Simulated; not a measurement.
**Band alignment of van der Waals layers**

Plane-wave DFT, PBE (D3 dispersion in the geometry where needed), scalar-relativistic PAW potentials, cutoff 420 eV, no spin-orbit coupling; no spin polarisation. Each layer was relaxed alone in vacuum; layers built from a prototype may never have been made or may have a lower form. Levels count down from the vacuum level.

| layer | valence top (eV) | conduction bottom (eV) |
| --- | --- | --- |
| BP (P-6m2 as a slab, built from a prototype) | 5.11 | 4.22 |
| P (Pmna as a slab) | 4.92 | 4.19 |
| ZrS₂ (P-3m1 as a slab) | 6.40 | 5.30 |
| HfS₂ (P-3m1 as a slab, built from a prototype) | 6.34 | 5.13 |

Problem. Line the vacuum levels up. What type is each pair, where do electrons and holes collect, and what gap is left across the pair?

Solution.
```tsv
pair	type	electrons	holes	highest valence top to lowest conduction bottom (eV)
BP / P	II (staggered), close call	BP	P	0.70
BP / ZrS₂	III (broken)	ZrS₂	BP	-0.19
BP / HfS₂	III (broken), close call	HfS₂	BP	-0.02
P / ZrS₂	III (broken)	ZrS₂	P	-0.38
P / HfS₂	III (broken)	HfS₂	P	-0.21
ZrS₂ / HfS₂	II (staggered), close call	ZrS₂	HfS₂	1.04
```

Electrons fall to the conduction band that lies deepest under vacuum, holes rise to the shallowest valence band. Type II parts the carriers (detectors, tunnel transistors once the gap left is small), type I gathers them (emitters), and in type III charge moves over until a dipole builds up, so the rule fails there. It holds best for weak coupling; no stack was computed, and quasiparticle corrections widen the gap of a free layer by about 1 eV or more. That can turn type III into II. A close call has an offset or a gap across the pair under 0.1 eV in size, or puts a carrier in the layer whose edges move out most (as a rule the one with the wider gap) by a margin that the corrections can undo; such pairs can change type.

Spin-orbit coupling, left out, can lift the valence top by a tenth of an eV or more in selenides, tellurides and layers of other heavy elements.

Cost: about 6.3 core-minutes for the runs cited, on Intel Xeon Processor @ 2.70GHz, AMD EPYC 7R43 (Zen 3) (shared hosts).